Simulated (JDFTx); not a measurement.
# Nb (Im-3m) in JDFTx: a series of runs

The runs below take Nb through relaxation of cell and atoms, with PBE.

Program: JDFTx 1.7.0 (patched build). These are calculated values, not measurements. Logs are shortened: lines on timing, memory, paths and dates and some standing lists are left out, and cuts for length are marked. The log counts tension as positive stress, the text compression.

## (1) The crystal as given

It takes space group Im-3m (No. 229, cubic). Conventional cell: a = 3.328 Å, b = 3.328 Å, c = 3.328 Å, α = 90.00°, β = 90.00°, γ = 90.00°. Nb (site symmetry m-3m) has 8 Nb at 2.88 Å as nearest neighbours.

## (2) Relaxation of cell and atoms, PBE

File Nb.in:

```
lattice \
   -3.1444097851     3.1444097851     3.1444097851 \
    3.1444097851    -3.1444097851     3.1444097851 \
    3.1444097851     3.1444097851    -3.1444097851
coords-type Cartesian
ion Nb     0.0000000000     0.0000000000     0.0000000000 1

ion-species pseudo/Nb.upf
elec-cutoff 41
elec-ex-corr gga-PBE
kpoint-folding 11 11 11
elec-smearing Fermi 0.0018374661
elec-n-bands 12
electronic-SCF nIterations 100 energyDiffThreshold 1e-09
electronic-minimize nIterations 30 energyDiffThreshold 1e-7
forces-output-coords Cartesian
lattice-minimize nIterations 40 energyDiffThreshold 1e-6

dump-name run.$VAR
dump End Ecomponents EigStats BandEigs Kpoints Forces Stress
```

Potentials or basis: PseudoDojo-SR-PBE-0.5-standard with smoothed tails.

Launch:

```sh
jdftx -c 1 -i Nb.in -o Nb.out
```

The program printed:

```text
*************** JDFTx 1.7.0 (patched build) ***************

Input parsed successfully to the following command list (including defaults):
[... the input with its defaults ...]

---------- Setting up symmetries ----------

Found 48 point-group symmetries of the bravais lattice
Found 48 space-group symmetries with basis
Applied RMS atom displacement 0 bohrs to make symmetries exact.

---------- Initializing the Grid ----------
R =
[     -3.14441      3.14441      3.14441  ]
[      3.14441     -3.14441      3.14441  ]
[      3.14441      3.14441     -3.14441  ]
unit cell volume = 124.359
G =
[ -6.11914e-18   0.999104   0.999104  ]
[   0.999104 -6.11914e-18   0.999104  ]
[   0.999104   0.999104 -6.11914e-18  ]
Minimum fftbox size, Smin = [  32  32  32  ]
Chosen fftbox size, S = [  32  32  32  ]

---------- Exchange Correlation functional ----------
Initalized PBE GGA exchange.
Initalized PBE GGA correlation.

---------- Setting up pseudopotentials ----------
Width of ionic core gaussian charges (only for fluid interactions / plotting) set to 0

Reading pseudopotential file 'pseudo/Nb.upf':
  'Nb' pseudopotential, 'PBE' functional
  Generated using ONCVPSP code by D. R. Hamann
  13 valence electrons, 4 orbitals, 6 projectors, 1001 radial grid points, with lMax = 2
    4S    l: 0   occupation:  2.0   eigenvalue: -2.145937
    4P    l: 1   occupation:  6.0   eigenvalue: -1.268628
    4D    l: 2   occupation:  4.0   eigenvalue: -0.111731
    5S    l: 0   occupation:  1.0   eigenvalue: -0.146340
  Core radius for overlap checks: 1.37 bohrs.

Initialized 1 species with 1 total atoms.

Folded 1 k-points by 11x11x11 to 1331 k-points.

---------- Setting up k-points, bands, fillings ----------
Reduced to 56 k-points under symmetry.
Computing the number of bands and number of electrons
Calculating initial fillings.
nElectrons:  13.000000   nBands: 12   nStates: 56

----- Setting up reduced wavefunction bases (one per k-point) -----
average nbasis = 1558.983 , ideal nbasis = 1559.363

---------- Setting up ewald sum ----------
Optimum gaussian width for ewald sums = 1.963302 bohr.
Real space sum over 2197 unit cells with max indices [  6  6  6  ]
Reciprocal space sum over 2197 terms with max indices [  6  6  6  ]

---------- Allocating electronic variables ----------
Initializing wave functions:  linear combination of atomic orbitals
Note: number of bands (12) exceeds available atomic orbitals (10)
Nb pseudo-atom occupations:   s ( 2 2 )  p ( 6 )  d ( 3 )
	FillingsUpdate:  mu: +0.653923104  nElectrons: 13.000000
LCAOMinimize: Iter:   0  F: -57.4288632636246348  |grad|_K:  3.004e-04  alpha:  1.000e+00
	FillingsUpdate:  mu: +0.651977535  nElectrons: 13.000000
LCAOMinimize: Iter:   1  F: -57.4291344043080869  |grad|_K:  3.793e-06  alpha:  7.458e-01  linmin: -7.398e-03  cgtest:  5.381e-02
LCAOMinimize: Encountered beta<0, resetting CG.
	FillingsUpdate:  mu: +0.651975345  nElectrons: 13.000000
LCAOMinimize: Iter:   2  F: -57.4291344618185704  |grad|_K:  5.425e-08  alpha:  9.912e-01  linmin: -6.913e-04  cgtest:  7.485e-03
	FillingsUpdate:  mu: +0.651975434  nElectrons: 13.000000
LCAOMinimize: Iter:   3  F: -57.4291344618285819  |grad|_K:  5.812e-09  alpha:  1.070e+00  linmin:  9.022e-02  cgtest: -8.647e-01
LCAOMinimize: Converged (|Delta F|<1.000000e-06 for 2 iters).

--------- Lattice Minimization ---------

-------- Electronic minimization -----------
Will mix electronic density at each iteration.
	FillingsUpdate:  mu: +0.651975434  nElectrons: 13.000000
	FillingsUpdate:  mu: +0.645938089  nElectrons: 13.000000
SCF: Cycle:  0   F: -57.448401133878932   dF: -1.927e-02   |Residual|: 2.467e-02   |deigs|: 2.319e-01
	FillingsUpdate:  mu: +0.643758897  nElectrons: 13.000000
SCF: Cycle:  1   F: -57.448711833811984   dF: -3.107e-04   |Residual|: 1.239e-02   |deigs|: 7.260e-03
	FillingsUpdate:  mu: +0.642179284  nElectrons: 13.000000
SCF: Cycle:  2   F: -57.448744755756877   dF: -3.292e-05   |Residual|: 2.182e-03   |deigs|: 2.511e-03
	FillingsUpdate:  mu: +0.642404603  nElectrons: 13.000000
SCF: Cycle:  3   F: -57.448746242849481   dF: -1.487e-06   |Residual|: 4.368e-04   |deigs|: 4.941e-04
	FillingsUpdate:  mu: +0.642339677  nElectrons: 13.000000
SCF: Cycle:  4   F: -57.448746456854735   dF: -2.140e-07   |Residual|: 1.759e-04   |deigs|: 1.311e-04
	FillingsUpdate:  mu: +0.642314667  nElectrons: 13.000000
SCF: Cycle:  5   F: -57.448746472974292   dF: -1.612e-08   |Residual|: 8.302e-05   |deigs|: 6.665e-05
	FillingsUpdate:  mu: +0.642325793  nElectrons: 13.000000
SCF: Cycle:  6   F: -57.448746480245383   dF: -7.271e-09   |Residual|: 1.100e-05   |deigs|: 3.821e-05
	FillingsUpdate:  mu: +0.642327143  nElectrons: 13.000000
SCF: Cycle:  7   F: -57.448746480889938   dF: -6.446e-10   |Residual|: 1.857e-05   |deigs|: 2.408e-05
	FillingsUpdate:  mu: +0.642324523  nElectrons: 13.000000
SCF: Cycle:  8   F: -57.448746481415284   dF: -5.253e-10   |Residual|: 2.699e-06   |deigs|: 4.223e-05
SCF: Converged (|Delta E|<1.000000e-09 for 2 iters).

Setting wave functions to eigenvectors of Hamiltonian
# Lattice vectors:
R =
[     -3.14441      3.14441      3.14441  ]
[      3.14441     -3.14441      3.14441  ]
[      3.14441      3.14441     -3.14441  ]
unit cell volume = 124.359

# Strain tensor in Cartesian coordinates:
[            0            0            0  ]
[            0            0            0  ]
[            0            0            0  ]

# Stress tensor in Cartesian coordinates [Eh/a0^3]:
[  6.51362e-05            0            0  ]
[            0  6.51362e-05            0  ]
[            0            0  6.51362e-05  ]

# Ionic positions in cartesian coordinates:
ion Nb   0.000000000000000   0.000000000000000   0.000000000000000 1

# Forces in Cartesian coordinates:
force Nb  -0.000000000000000   0.000000000000000  -0.000000000000000 1

# Energy components:
   Eewald =      -48.8987198711600541
       EH =        7.5868099016603239
     Eloc =      -33.8180516223467791
      Enl =        7.7584106202641756
      Exc =      -13.0555390554326642
 Exc_core =        4.8372002671339693
       KE =       18.1416826121407624
-------------------------------------
     Etot =      -57.4482071477402698
       TS =        0.0005393336750171
-------------------------------------
        F =      -57.4487464814152844

LatticeMinimize: Iter:   0  F: -57.448746481415284  |grad|_K:  2.811e-03

#--- Lowdin population analysis ---
# oxidation-state Nb +0.042

-------- Electronic minimization -----------
Will mix electronic density at each iteration.
	FillingsUpdate:  mu: +0.642324523  nElectrons: 13.000000
	FillingsUpdate:  mu: +0.643049315  nElectrons: 13.000000
SCF: Cycle:  0   F: -57.448754027115129   dF: -8.730e-07   |Residual|: 7.949e-05   |deigs|: 1.606e-05
	FillingsUpdate:  mu: +0.643049159  nElectrons: 13.000000
SCF: Cycle:  1   F: -57.448754036684818   dF: -9.570e-09   |Residual|: 5.404e-05   |deigs|: 1.079e-05
	FillingsUpdate:  mu: +0.643047590  nElectrons: 13.000000
SCF: Cycle:  2   F: -57.448754037992202   dF: -1.307e-09   |Residual|: 2.944e-05   |deigs|: 1.478e-05
	FillingsUpdate:  mu: +0.643048550  nElectrons: 13.000000
SCF: Cycle:  3   F: -57.448754038381452   dF: -3.892e-10   |Residual|: 9.314e-06   |deigs|: 1.825e-05
	FillingsUpdate:  mu: +0.643049342  nElectrons: 13.000000
SCF: Cycle:  4   F: -57.448754038460613   dF: -7.916e-11   |Residual|: 1.029e-06   |deigs|: 1.461e-05
SCF: Converged (|Delta E|<1.000000e-09 for 2 iters).

Setting wave functions to eigenvectors of Hamiltonian
LatticeMinimize: 	Wolfe criterion not satisfied: alpha: 1  (E-E0)/|gdotd0|: -0.956495  gdotd/gdotd0: 0.912997 (taking cubic step)

-------- Electronic minimization -----------
Will mix electronic density at each iteration.
	FillingsUpdate:  mu: +0.643049342  nElectrons: 13.000000
	FillingsUpdate:  mu: +0.644500168  nElectrons: 13.000000
SCF: Cycle:  0   F: -57.448767084257383   dF: -3.517e-06   |Residual|: 1.786e-04   |deigs|: 1.151e-05
	FillingsUpdate:  mu: +0.644498762  nElectrons: 13.000000
SCF: Cycle:  1   F: -57.448767106434829   dF: -2.218e-08   |Residual|: 1.011e-04   |deigs|: 1.273e-05
	FillingsUpdate:  mu: +0.644498626  nElectrons: 13.000000
SCF: Cycle:  2   F: -57.448767112076268   dF: -5.641e-09   |Residual|: 2.042e-05   |deigs|: 1.501e-05
	FillingsUpdate:  mu: +0.644500234  nElectrons: 13.000000
SCF: Cycle:  3   F: -57.448767112876304   dF: -8.000e-10   |Residual|: 5.506e-06   |deigs|: 1.254e-05
	FillingsUpdate:  mu: +0.644500802  nElectrons: 13.000000
SCF: Cycle:  4   F: -57.448767112991995   dF: -1.157e-10   |Residual|: 1.735e-06   |deigs|: 8.397e-06
SCF: Converged (|Delta E|<1.000000e-09 for 2 iters).

Setting wave functions to eigenvectors of Hamiltonian
# Lattice vectors:
R =
[     -3.14134      3.14134      3.14134  ]
[      3.14134     -3.14134      3.14134  ]
[      3.14134      3.14134     -3.14134  ]
unit cell volume = 123.996

# Strain tensor in Cartesian coordinates:
[ -0.000975159            0            0  ]
[            0 -0.000975159            0  ]
[            0            0 -0.000975159  ]

# Stress tensor in Cartesian coordinates [Eh/a0^3]:
[  4.83529e-05            0            0  ]
[            0  4.83529e-05            0  ]
[            0            0  4.83529e-05  ]

# Ionic positions in cartesian coordinates:
ion Nb   0.000000000000000   0.000000000000000   0.000000000000000 1

# Forces in Cartesian coordinates:
force Nb   0.000000000000000   0.000000000000000   0.000000000000000 1

# Energy components:
   Eewald =      -48.9464504389978003
       EH =        7.5689118589738884
     Eloc =      -33.7556664337737615
      Enl =        7.7586745889644328
      Exc =      -13.0571991081695415
 Exc_core =        4.8372002291335940
       KE =       18.1463035660947156
-------------------------------------
     Etot =      -57.4482257377744503
       TS =        0.0005413752175436
-------------------------------------
        F =      -57.4487671129919946
[... 145 lines left out ...]
# Strain tensor in Cartesian coordinates:
[  -0.00374553            0            0  ]
[            0  -0.00374553            0  ]
[            0            0  -0.00374553  ]

# Stress tensor in Cartesian coordinates [Eh/a0^3]:
[ -1.14058e-07            0            0  ]
[            0 -1.14058e-07            0  ]
[            0            0 -1.14058e-07  ]

# Ionic positions in cartesian coordinates:
ion Nb   0.000000000000000   0.000000000000000   0.000000000000000 1

# Forces in Cartesian coordinates:
force Nb   0.000000000000000   0.000000000000000   0.000000000000000 1

# Energy components:
   Eewald =      -49.0825600489272205
       EH =        7.5181107320167460
     Eloc =      -33.5780911403325888
      Enl =        7.7593977009592408
      Exc =      -13.0619625832629200
 Exc_core =        4.8372002977532720
       KE =       18.1596605977534367
-------------------------------------
     Etot =      -57.4482444440400357
       TS =        0.0005475481306832
-------------------------------------
        F =      -57.4487919921707189

LatticeMinimize: Iter:   4  F: -57.448791992170719  |grad|_K:  4.867e-06  alpha:  1.000e+00  linmin:  1.000e+00
LatticeMinimize: Converged (|Delta F|<1.000000e-06 for 2 iters).

#--- Lowdin population analysis ---
# oxidation-state Nb +0.042

Dumping 'run.eigStats' ...
	eMin: -1.346041 at state 0 ( [ +0.000000 +0.000000 +0.000000 ] spin 0 )
	HOMO: +0.650220 at state 24 ( [ +0.090909 +0.181818 -0.181818 ] spin 0 )
	mu  : +0.650734
	LUMO: +0.652412 at state 6 ( [ +0.000000 +0.090909 +0.090909 ] spin 0 )
	eMax: +1.288295 at state 47 ( [ +0.272727 +0.272727 -0.272727 ] spin 0 )
	HOMO-LUMO gap: +0.002192
	Optical gap  : +0.003762 at state 6 ( [ +0.000000 +0.090909 +0.090909 ] spin 0 )
Done!
```

Wall time 74 s (1 thread of AMD EPYC 7R43 (Zen 3), shared host); peak memory 0.07 GiB.

Results:

```
Free energy                            : -1563.2613 eV
Relaxed volume                         : 18.22 Å³/atom
Relaxed cell                           : a = 2.871 Å, b = 2.871 Å, c = 2.871 Å, α = 109.47°, β = 109.47°, γ = 109.47°
Space group after relaxing (to 0.05 Å) : Im-3m (No. 229)
Energy gained by relaxing              : 1.2 meV/atom
Ionic steps                            : 5
Pressure after relaxing                : 0.0 GPa
Band gap on the k mesh                 : none (metal or under the smearing width)
```

The path:
```tsv
step	energy change (eV)	largest force (eV/Å)	pressure (GPa)	volume (Å³)
1	0.0000	0.0000	-1.92	18.43
2	-0.0006	0.0000	-1.42	18.37
3	-0.0012	0.0000	-0.05	18.23
4	-0.0012	0.0000	-0.01	18.22
5	-0.0012	0.0000	0.00	18.22
```

Final structure:
```
Nb
1.0
    -1.65772    1.65772    1.65772
     1.65772   -1.65772    1.65772
     1.65772    1.65772   -1.65772
Nb
1
Direct
  0.00000 0.00000 0.00000
```

## (3) Relaxation of cell and atoms, PBE

Nb.in is that of step 2.

Potentials or basis: PseudoDojo-SR-PBE-0.5-stringent with smoothed tails.

Launch:

```sh
jdftx -c 1 -i Nb.in -o Nb.out
```

Wall time 78 s (1 thread of AMD EPYC 7R43 (Zen 3), shared host); peak memory 0.07 GiB.

It converged, with:

```
Free energy                            : -1563.2613 eV
Relaxed volume                         : 18.22 Å³/atom
Relaxed cell                           : a = 2.871 Å, b = 2.871 Å, c = 2.871 Å, α = 109.47°, β = 109.47°, γ = 109.47°
Space group after relaxing (to 0.05 Å) : Im-3m (No. 229)
Energy gained by relaxing              : 1.2 meV/atom
Ionic steps                            : 5
Pressure after relaxing                : 0.0 GPa
Band gap on the k mesh                 : none (metal or under the smearing width)
```

Step by step:
```tsv
step	energy change (eV)	largest force (eV/Å)	pressure (GPa)	volume (Å³)
1	0.0000	0.0000	-1.92	18.43
2	-0.0006	0.0000	-1.42	18.37
3	-0.0012	0.0000	-0.05	18.23
4	-0.0012	0.0000	-0.01	18.22
5	-0.0012	0.0000	0.00	18.22
```

Final structure:
```
Nb
1.0
    -1.65772    1.65772    1.65772
     1.65772   -1.65772    1.65772
     1.65772    1.65772   -1.65772
Nb
1
Direct
  0.00000 0.00000 0.00000
```

Levels at points of the mesh, in eV from the Fermi level:
```tsv
k point	band 2	band 3	band 4	band 5	band 6	band 7	band 8	band 9
(0.00, 0.00, 0.00)	-29.67	-29.67	-29.67	-5.85	0.40	0.40	0.40	3.27
```

## (4) Relaxation of cell and atoms, PBE

Nb.in, as its differences from that of step 3:

```diff
@@ -8,3 +8,3 @@
 ion-species pseudo/Nb.upf
-elec-cutoff 41
+elec-cutoff 40
 elec-ex-corr gga-PBE
@@ -19,2 +19,2 @@
 dump-name run.$VAR
-dump End Ecomponents EigStats BandEigs Kpoints Forces Stress
+dump End Ecomponents EigStats BandEigs Kpoints Forces Stress ElecDensity KEdensity
```

Potentials or basis: SG15-PBE-1.2 with smoothed tails.

Launch:

```sh
jdftx -c 1 -i Nb.in -o Nb.out
```

It took 1.9 min on 1 thread of AMD EPYC 7R43 (Zen 3), shared host; peak memory 0.07 GiB.

Results (log left out):

```yaml
Free_energy: -1552.9464 eV
Relaxed_volume: 18.19 Å³/atom
Relaxed_cell: a = 2.870 Å, b = 2.870 Å, c = 2.870 Å, α = 109.47°, β = 109.47°, γ = 109.47°
Space_group_after_relaxing_to_0.05_Å: Im-3m (No. 229)
Energy_gained_by_relaxing: 1.7 meV/atom
Ionic_steps: 5
Pressure_after_relaxing: 0.0 GPa
Band_gap_on_the_k_mesh: none (metal or under the smearing width)
```

Step by step:
| step | energy change (eV) | largest force (eV/Å) | pressure (GPa) | volume (Å³) |
| --- | --- | --- | --- | --- |
| 1 | 0.0000 | 0.0000 | -2.22 | 18.43 |
| 2 | -0.0008 | 0.0000 | -1.64 | 18.37 |
| 3 | -0.0017 | 0.0000 | -0.07 | 18.20 |
| 4 | -0.0017 | 0.0000 | 0.00 | 18.19 |
| 5 | -0.0017 | 0.0000 | 0.01 | 18.19 |

Final structure:
```cif
data_structure
_symmetry_space_group_name_H-M 'P 1'
_symmetry_Int_Tables_number 1
_cell_length_a 2.8696
_cell_length_b 2.8696
_cell_length_c 2.8696
_cell_angle_alpha 109.471
_cell_angle_beta 109.471
_cell_angle_gamma 109.471
_cell_volume 18.19
loop_
_atom_site_label
_atom_site_type_symbol
_atom_site_fract_x
_atom_site_fract_y
_atom_site_fract_z
_atom_site_occupancy
Nb1 Nb 0.00000 0.00000 0.00000 1
```

Levels at points of the mesh, in eV from the Fermi level:
```csv
k point,band 4,band 5,band 6,band 7,band 8,band 9
"(0.00, 0.00, 0.00)",-29.67,-5.86,0.40,0.40,0.40,3.27
```

(Part 1 of 2 ends here.)
